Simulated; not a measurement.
## AgI: eigenvalues along the path

```
Ag I
1.0
     4.58000   -0.02290   -0.02290
    -2.30983    3.97785   -0.00838
    -0.03755   -0.03755    7.51000
Ag I
2 2
Direct
  0.33333 0.66667 0.00000
  0.66667 0.33333 0.50000
  0.33333 0.66667 0.37500
  0.66667 0.33333 0.87500
```

Atom numbers follow the list: Ag1, Ag2, I3, I4.

The cell is COD entry 1011050, as deposited and not checked against the literature; nothing was relaxed. It is an old determination, and later ones may differ. The listed cell was then made from it by scaling, straining or moving an atom.

No spin–orbit coupling, which matters for the heavy atoms here.

Method: DFT, LDA, all-electron LAPW, scalar-relativistic.

Numerical set-up: a Γ-centred 8×8×4 k mesh, Fermi–Dirac smearing of 0.02 eV, basis error target 1 meV/atom, no spin polarisation.

Path points, in fractions of the reciprocal vectors: Γ (0.000, 0.000, 0.000), X (0.000, 0.000, 0.500), Y (-0.500, 0.500, 0.000), Z (0.000, -0.500, 0.000), R (-0.500, 0.000, 0.500), T (-0.500, 0.000, 0.000), U (0.000, -0.500, 0.500). Levels in eV from the valence-band top; bands 27 to 51, counted from the lowest band of the run. The gap is 1.06 eV, direct at Γ.

```
# k(1/Å) point b27 b28 b29 b30 b31 b32 b33 b34 b35 b36 b37 b38 b39 b40 b41 b42 b43 b44 b45 b46 b47 b48 b49 b50 b51
0.000 Γ -12.96 -12.66 -4.28 -4.27 -4.27 -4.25 -4.14 -4.14 -3.19 -3.19 -3.09 -3.09 -3.00 -0.75 -0.73 -0.10 -0.03 0.00 1.06 2.41 5.59 5.67 5.76 6.52 6.60
0.084 - -12.95 -12.67 -4.29 -4.28 -4.27 -4.26 -4.14 -4.14 -3.19 -3.19 -3.10 -3.09 -2.93 -0.74 -0.71 -0.26 -0.05 -0.02 1.23 2.42 5.60 5.65 5.70 6.48 6.55
0.167 - -12.93 -12.69 -4.31 -4.30 -4.27 -4.26 -4.15 -4.15 -3.18 -3.18 -3.10 -3.10 -2.74 -0.69 -0.66 -0.60 -0.10 -0.08 1.58 2.44 5.47 5.64 5.72 6.36 6.44
0.251 - -12.90 -12.72 -4.35 -4.33 -4.26 -4.25 -4.17 -4.17 -3.17 -3.16 -3.11 -3.11 -2.47 -0.99 -0.61 -0.59 -0.19 -0.16 1.95 2.47 5.30 5.70 5.78 6.18 6.21
0.335 - -12.86 -12.77 -4.37 -4.36 -4.24 -4.24 -4.19 -4.19 -3.15 -3.15 -3.12 -3.12 -2.14 -1.39 -0.51 -0.49 -0.29 -0.26 2.25 2.48 5.27 5.76 5.79 5.87 6.06
0.418 X -12.81 -12.81 -4.37 -4.37 -4.23 -4.22 -4.21 -4.21 -3.14 -3.14 -3.13 -3.13 -1.78 -1.78 -0.41 -0.40 -0.38 -0.37 2.42 2.42 5.43 5.43 5.89 5.92 5.98
0.597 - -12.84 -12.75 -4.38 -4.37 -4.22 -4.21 -4.18 -4.17 -3.16 -3.15 -3.12 -3.12 -2.14 -1.44 -0.79 -0.58 -0.52 -0.35 2.54 2.80 5.03 5.31 5.85 6.02 6.28
0.776 - -12.82 -12.67 -4.41 -4.36 -4.19 -4.16 -4.10 -4.08 -3.19 -3.16 -3.10 -3.10 -2.45 -1.54 -1.37 -0.94 -0.65 -0.44 2.69 3.38 4.87 5.09 5.95 6.25 6.66
0.955 - -12.76 -12.60 -4.44 -4.33 -4.15 -4.07 -3.99 -3.97 -3.23 -3.16 -3.09 -3.07 -2.70 -2.13 -1.79 -1.34 -0.70 -0.57 2.79 3.57 4.87 5.15 6.35 6.57 7.01
1.134 - -12.70 -12.57 -4.43 -4.32 -4.12 -3.97 -3.90 -3.86 -3.20 -3.13 -3.07 -3.05 -2.89 -2.49 -2.16 -1.67 -0.94 -0.68 3.02 3.48 4.76 5.39 6.25 7.07 7.25
1.312 Y -12.67 -12.56 -4.40 -4.33 -4.12 -3.93 -3.88 -3.81 -3.18 -3.12 -3.07 -3.05 -2.81 -2.72 -2.30 -1.80 -1.09 -0.73 3.14 3.44 4.62 5.66 6.18 7.12 7.34
1.470 - -12.70 -12.57 -4.42 -4.30 -4.13 -3.97 -3.90 -3.85 -3.21 -3.14 -3.09 -3.05 -2.88 -2.51 -2.18 -1.70 -0.95 -0.66 3.08 3.47 4.69 5.53 6.20 7.14 7.30
1.628 - -12.78 -12.59 -4.42 -4.25 -4.17 -4.06 -3.96 -3.94 -3.25 -3.17 -3.14 -3.07 -2.84 -2.23 -1.72 -1.43 -0.65 -0.47 2.79 3.51 4.79 5.48 6.20 6.82 7.22
1.786 - -12.87 -12.62 -4.36 -4.23 -4.22 -4.13 -4.09 -4.04 -3.24 -3.19 -3.12 -3.08 -2.92 -1.66 -1.12 -1.11 -0.35 -0.25 2.23 3.32 4.87 5.76 6.06 6.54 6.63
1.943 - -12.93 -12.65 -4.30 -4.26 -4.26 -4.21 -4.14 -4.11 -3.21 -3.19 -3.10 -3.09 -2.98 -1.05 -0.84 -0.46 -0.16 -0.07 1.52 2.74 5.27 5.78 5.91 6.32 6.78
2.101 Γ -12.96 -12.66 -4.28 -4.27 -4.27 -4.25 -4.14 -4.14 -3.19 -3.19 -3.09 -3.09 -3.00 -0.75 -0.73 -0.10 -0.03 0.00 1.06 2.41 5.59 5.67 5.76 6.52 6.60
2.260 - -12.93 -12.65 -4.30 -4.26 -4.25 -4.21 -4.14 -4.11 -3.21 -3.19 -3.10 -3.09 -2.98 -1.04 -0.85 -0.45 -0.16 -0.08 1.52 2.74 5.29 5.76 5.91 6.35 6.75
2.418 - -12.87 -12.62 -4.36 -4.23 -4.21 -4.14 -4.09 -4.04 -3.24 -3.19 -3.12 -3.08 -2.92 -1.65 -1.13 -1.10 -0.35 -0.26 2.23 3.31 4.89 5.76 6.02 6.56 6.64
2.576 - -12.78 -12.58 -4.42 -4.25 -4.16 -4.07 -3.96 -3.94 -3.25 -3.17 -3.14 -3.07 -2.84 -2.22 -1.71 -1.46 -0.65 -0.49 2.79 3.48 4.80 5.48 6.16 6.82 7.23
2.735 - -12.70 -12.56 -4.43 -4.29 -4.13 -3.97 -3.90 -3.85 -3.21 -3.14 -3.09 -3.05 -2.88 -2.51 -2.16 -1.73 -0.95 -0.68 3.06 3.43 4.69 5.54 6.16 7.13 7.32
2.893 Z -12.66 -12.56 -4.40 -4.33 -4.11 -3.94 -3.89 -3.81 -3.18 -3.12 -3.07 -3.05 -2.81 -2.71 -2.28 -1.83 -1.10 -0.75 3.13 3.40 4.61 5.68 6.14 7.12 7.36
3.071 - -12.66 -12.56 -4.39 -4.29 -4.12 -3.95 -3.91 -3.82 -3.19 -3.14 -3.06 -3.05 -2.87 -2.59 -2.23 -1.87 -1.10 -0.88 3.27 3.69 4.69 5.48 6.00 7.13 7.44
3.250 - -12.65 -12.57 -4.34 -4.28 -4.13 -4.02 -3.91 -3.87 -3.22 -3.16 -3.06 -3.01 -2.86 -2.47 -2.17 -1.88 -1.21 -1.00 3.55 4.13 4.78 5.33 5.92 6.50 7.21
3.428 - -12.64 -12.58 -4.38 -4.33 -4.13 -4.03 -3.92 -3.90 -3.19 -3.15 -3.06 -2.97 -2.84 -2.53 -2.04 -1.71 -1.32 -1.00 3.47 3.98 4.91 5.25 5.76 6.42 7.19
3.606 - -12.62 -12.59 -4.48 -4.46 -4.06 -3.98 -3.94 -3.91 -3.13 -3.12 -3.05 -2.98 -2.86 -2.74 -1.68 -1.45 -1.30 -1.07 3.08 3.43 4.72 4.98 6.19 6.92 7.38
3.785 R -12.61 -12.60 -4.52 -4.51 -3.99 -3.96 -3.94 -3.93 -3.09 -3.09 -3.00 -3.00 -2.90 -2.87 -1.33 -1.32 -1.30 -1.26 3.00 3.03 4.65 4.74 7.09 7.15 7.32
3.963 - -12.65 -12.60 -4.51 -4.48 -4.04 -3.99 -3.96 -3.95 -3.13 -3.12 -3.09 -3.05 -2.73 -2.59 -1.57 -1.39 -1.08 -1.07 2.92 3.28 4.66 4.89 6.76 6.89 7.16
4.142 - -12.74 -12.62 -4.47 -4.39 -4.12 -4.09 -4.01 -3.99 -3.20 -3.15 -3.09 -3.08 -2.54 -2.09 -1.74 -1.28 -0.79 -0.72 2.87 3.52 4.77 5.04 6.44 6.49 6.82
4.321 - -12.84 -12.64 -4.39 -4.30 -4.20 -4.18 -4.09 -4.06 -3.21 -3.18 -3.09 -3.09 -2.70 -1.57 -1.25 -1.06 -0.46 -0.37 2.44 3.33 4.94 5.35 6.08 6.12 6.84
4.500 - -12.93 -12.66 -4.31 -4.26 -4.25 -4.24 -4.14 -4.11 -3.20 -3.19 -3.09 -3.09 -2.92 -1.01 -0.84 -0.54 -0.17 -0.12 1.63 2.75 5.31 5.74 5.82 6.24 6.69
4.678 Γ -12.96 -12.66 -4.28 -4.27 -4.27 -4.25 -4.14 -4.14 -3.19 -3.19 -3.09 -3.09 -3.00 -0.75 -0.73 -0.10 -0.03 0.00 1.06 2.41 5.59 5.67 5.76 6.52 6.60
4.837 - -12.93 -12.65 -4.30 -4.26 -4.25 -4.21 -4.14 -4.11 -3.20 -3.20 -3.10 -3.09 -2.98 -1.03 -0.86 -0.44 -0.16 -0.09 1.53 2.74 5.31 5.73 5.90 6.38 6.73
4.997 - -12.87 -12.62 -4.36 -4.22 -4.21 -4.15 -4.09 -4.04 -3.24 -3.19 -3.12 -3.08 -2.92 -1.64 -1.15 -1.09 -0.35 -0.28 2.23 3.29 4.91 5.75 5.99 6.57 6.66
5.156 - -12.78 -12.58 -4.42 -4.24 -4.16 -4.07 -3.96 -3.94 -3.26 -3.17 -3.13 -3.07 -2.84 -2.22 -1.69 -1.48 -0.64 -0.51 2.78 3.45 4.82 5.48 6.13 6.82 7.24
5.315 - -12.69 -12.56 -4.43 -4.28 -4.12 -3.98 -3.91 -3.84 -3.21 -3.14 -3.09 -3.06 -2.88 -2.50 -2.14 -1.75 -0.95 -0.70 3.05 3.39 4.70 5.55 6.12 7.13 7.35
5.474 T -12.65 -12.56 -4.41 -4.31 -4.11 -3.95 -3.90 -3.80 -3.18 -3.12 -3.07 -3.05 -2.81 -2.70 -2.26 -1.86 -1.10 -0.78 3.11 3.36 4.61 5.70 6.10 7.12 7.38
5.653 - -12.65 -12.56 -4.39 -4.28 -4.12 -3.96 -3.92 -3.82 -3.19 -3.14 -3.06 -3.05 -2.87 -2.59 -2.22 -1.88 -1.10 -0.91 3.25 3.65 4.68 5.50 5.98 7.13 7.45
5.832 - -12.65 -12.57 -4.35 -4.27 -4.13 -4.02 -3.91 -3.87 -3.22 -3.16 -3.06 -3.01 -2.86 -2.47 -2.18 -1.88 -1.21 -1.01 3.54 4.11 4.76 5.34 5.91 6.52 7.22
6.010 - -12.64 -12.58 -4.38 -4.34 -4.13 -4.02 -3.91 -3.90 -3.19 -3.15 -3.06 -2.97 -2.84 -2.53 -2.03 -1.71 -1.32 -0.99 3.47 4.00 4.93 5.25 5.77 6.40 7.18
6.189 - -12.63 -12.59 -4.48 -4.46 -4.06 -3.97 -3.93 -3.92 -3.13 -3.12 -3.05 -2.98 -2.87 -2.75 -1.67 -1.45 -1.30 -1.06 3.09 3.45 4.73 4.99 6.23 6.89 7.38
6.368 U -12.61 -12.61 -4.52 -4.52 -4.00 -3.97 -3.93 -3.93 -3.09 -3.09 -3.01 -3.00 -2.90 -2.88 -1.33 -1.31 -1.28 -1.26 3.02 3.05 4.67 4.73 7.09 7.12 7.36
```

Run time: the run behind this (4 atoms in its input) took 7 min of wall time on one thread of Arm Neoverse V1, with a peak memory of 1.3 GiB. Launch command: `dft run input.yaml --threads 1 --pin off --max-ram 4096MiB --backend cpu --events-out ev --progress --plain --runs-dir out`. The host was shared with other jobs. The program was a development build.
